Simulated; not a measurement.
**TiAl2: a line through a two-coordinate scan**

One table from this session's results is given with a row withheld; the runs are named, their logs left out.

Program: an electronic-structure code. Level of theory: DFT PBE, scalar-relativistic, plane waves, PAW. These are calculated values, not measurements.

16 further runs of the same task are left out: 16 set aside as unsound or not needed.

### The structure to begin with

The structure is orthorhombic, space group Cmmm (No. 65). Conventional cell: a = 3.933 Å, b = 12.148 Å, c = 4.008 Å, α = 90.00°, β = 90.00°, γ = 90.00°. Ti (site symmetry m2m) is surrounded by 10 Al at 2.73 to 2.89 Å and 2 Ti at 3.01 Å. Al (site symmetry mmm) has 4 Ti at 2.73 Å and 8 Al at 2.81 to 2.90 Å as nearest neighbours. Al (site symmetry m2m) is surrounded by 6 Al at 2.72 to 2.90 Å and 6 Ti at 2.82 to 2.89 Å. Around Al (site symmetry mmm) lie 4 Ti at 2.76 Å and 8 Al at 2.81 to 2.88 Å.

Coordinates:

```
CELL_PARAMETERS angstrom
1.96651 -6.07397 0.00000
1.96651 6.07397 0.00000
0.00000 0.00000 4.00750
ATOMIC_POSITIONS crystal
Ti 0.65602 0.34398 0.00000
Ti 0.34398 0.65602 0.00000
Al 0.00000 0.00000 0.00000
Al 0.82709 0.17291 0.50000
Al 0.17291 0.82709 0.50000
Al 0.50000 0.50000 0.50000
```

This cell was relaxed beforehand with the same method: volume 15.96 Å³/atom, gap on the mesh none (metal).

### Plan of the line

The energy is mapped over volume and the cell's shape.

The axes are (1) volume per atom: 7 values from 14.04 to 17.87 Å³; (2) stretch along c over the lengths across it, relative to the relaxed cell: 7 values from 0.923 to 1.083.

Nothing else is relaxed (fractional coordinates fixed). Energies count from the relaxed crystal. Points are written as (first, second).

Set-up of the first run:

The input, input.yaml:

```yaml
crystal:
  lattice:
    - [1.8956153131, -5.854999896, 0.0]
    - [1.8956153131, 5.854999896, 0.0]
    - [0.0, 0.0, 3.9677164236]
  atoms:
    - { symbol: Ti, position: [0.6560238671, 0.3439761329, 0.0] }
    - { symbol: Ti, position: [0.3439761329, 0.6560238671, 0.0] }
    - { symbol: Al, position: [0.0, 0.0, 0.0] }
    - { symbol: Al, position: [0.8270925779, 0.1729074221, 0.5] }
    - { symbol: Al, position: [0.1729074221, 0.8270925779, 0.5] }
    - { symbol: Al, position: [0.5, 0.5, 0.5] }
basis:
  ecutwfc: 520.0
kpoints:
  mp_grid: { grid: [12, 12, 12] }
hamiltonian:
  xc: pbe
  pseudopotentials: { kind: paw, paw: { folder: soft_1 } }
scf:
  occupations: { method: gaussian, width: 0.15 }
output:
  forces: true
  stress: true
  eigenvalues: true
```

Launch:

```sh
> dft run input.yaml --threads 4 --pin off --max-ram 8192MiB --backend cpu --events-out ev --progress --plain --runs-dir out
```

Steps of the session up to this table: Point (14.68 Å³, 1.027); Grid point (15.32 Å³, 1.027); Point (15.96 Å³, 1.027); The run at (16.59 Å³, 1.027); Point (17.23 Å³, 1.027).

One table of the session follows, with a row left open; its other results are not shown here.

```
volume per atom (Å³)  energy (meV/atom)  slope (meV/atom per Å³)  pressure (GPa)  largest force on an atom (eV/Å)
               14.04                102                     −114            18.2                            0.246
               14.68                 45                      −68            10.9                            0.190
               15.32                  ?                        ?               ?                                ?
               15.96                3.3                       −1             0.1                            0.096
               16.59                 11                       24            −3.8                            0.055
               17.23                 33                       44            −7.1                            0.062
               17.87                 67                       61            −9.7                            0.098
```

**Question.** Estimate the row for volume per atom (Å³) = 15.32.

Worked estimate for «energy (meV/atom)». A straight line through the neighbours (14.68, 45) and (15.96, 3.3) gives 45 + (3.3 − 45) × (15.32 − 14.68) / (15.96 − 14.68) = 24; a parabola fitted to 4 rows on both sides gives 13.

As computed: energy (meV/atom): 13; slope (meV/atom per Å³): −31; pressure (GPa): 5.0; largest force on an atom (eV/Å): 0.140. In «energy (meV/atom)» the line misses by +11 and the parabola by +0.

Energies count from the relaxed crystal. Rows without a step come from runs not printed here or follow by symmetry. Slopes come from the forces (and the stress, where the cell changes), not from differences of energies.

The lowest point of the line is at 15.96 Å³, 3.3 meV/atom from the zero. A fit to energies and slopes at the lowest point and its two neighbours puts the minimum at 15.975 Å³, with a curvature of about 43 meV/atom per (Å³)². V·d²E/dV² there is about 110 GPa, a bulk modulus under this line's constraint. The well is lopsided: two grid steps out, the energy rises by 41 meV/atom towards smaller values and 30 meV/atom towards larger ones. The highest point computed, at 14.04 Å³, lies 99 meV/atom above the lowest. This is one cut through a surface in two coordinates; the map's lowest point lies off it.

Cost: 7 timed runs behind this (inputs of 6 atoms) needed 13 s to 13 min of wall time each (median 17 s), on 4 threads of Intel Xeon Platinum 8488C (Sapphire Rapids). For example: PBE single point (5 runs), 13 to 17 s each; PBE cell relaxation, 28 s. This isn't a like-for-like benchmark. The hosts were shared, and the program was a development build.
